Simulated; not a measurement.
How much do the gradients of Li₂MoF₆ depend on the method?

Cell: a structure deposited in the COD, its atoms then relaxed with PBE in this cell.

Space group P4_2/mnm (No. 136); a = 4.6863, c = 9.1910 Å.

```csv
site,Wyckoff,site symmetry,x,y,z
Li,4e,2.mm,0.0000,0.0000,0.3354
Mo,2a,m.mm,0.0000,0.0000,0.0000
F7,8j,..m,0.3043,0.3043,0.3373
F15,4f,m.2m,0.2949,0.2949,0.0000
```

One atom of each set is listed.

First run. All values are calculated (DFT, PBE, plane waves and PAW, scalar-relativistic, collinear spin, 420 eV cutoff, Γ-centred 7×7×4 k-points, Fermi–Dirac smearing 0.05 eV), not measured. Start moments as typed (μB): 2 on each Mo, none on the rest.

```json
{"site": "Li", "V_zz (10²¹ V/m²)": "-0.050", "η": "0.23", "m (μB)": "0.00"}
{"site": "Mo", "V_zz (10²¹ V/m²)": "7.48", "η": "0.98", "m (μB)": "1.07"}
{"site": "F7", "V_zz (10²¹ V/m²)": "7.59", "η": "0.06", "m (μB)": "0.04"}
{"site": "F15", "V_zz (10²¹ V/m²)": "7.43", "η": "0.59", "m (μB)": "0.02"}
```

Second run. The same atoms and settings, except that the functional is r2SCAN and the cutoff is 500 eV.

Question: What does the second run give?

Answer: 

```json
{"site": "Li", "V_zz": "-0.054", "η": "0.34", "change of V_zz": "0.00", "m (μB)": "0.00"}
{"site": "Mo", "V_zz": "-15.87", "η": "0.05", "change of V_zz": "–", "m (μB)": "1.09"}
{"site": "F7", "V_zz": "7.66", "η": "0.02", "change of V_zz": "+0.07", "m (μB)": "0.04"}
{"site": "F15", "V_zz": "-7.68", "η": "0.97", "change of V_zz": "–", "m (μB)": "0.02"}
```

The largest change of V_zz along a kept axis is on F7, from 7.59 to 7.66. The whole tensor moves most on Mo, by 8.46 along its most changed direction. In per cent, |V_zz| changes by +1 on F (all sites that start above 2, bar those whose gradient vanishes or changes sign or whose main axis turns by over 40°). On Mo, F15 the largest principal value lies along another axis in the second run, so the two V_zz can't be compared directly. The first run finds no gap above 0.1 eV, the second does.

Without spin–orbit coupling (the program notes it for Mo) the gradients can shift by some per cent, and by up to a factor of two, as the program warns. All moments are parallel here, as the start or the cell imposes; many such compounds order antiparallel, where fields and spin densities carried over to other atoms largely cancel. The magnetic order is the one that the run reached from its start moments, not necessarily the measured one.
For the first run: The run finds no gap above 0.1 eV (a metal, or nearly one), so the gradients can move by 10 % or more with the k-mesh. Semilocal functionals can leave a metal where correlation in the d or f shell opens a gap in the real compound, and that would change the values at and beside Mo.
For the second run: The program didn't check the stability of this electronic state in full, so a lower one may lie near. With these PAW files V_zz is typically within 2 to 3 % of all-electron values, but misses above 10 % occur on Li. With a gap of 0.5 eV on this mesh, small gradients can still move by 0.1 × 10²¹ V/m² or more as the k-mesh gets denser.

Of two timed runs behind this (inputs of 18 atoms), the shorter took 7.1 min of wall time and the longer 8.6 min, on one thread of Arm Neoverse V2. Launch command: `dft run input.yaml --threads 1 --pin off --max-ram 3072MiB --backend cpu --events-out ev --progress --plain --runs-dir out`. The hosts were shared, so the times are rough. The program was a development build.
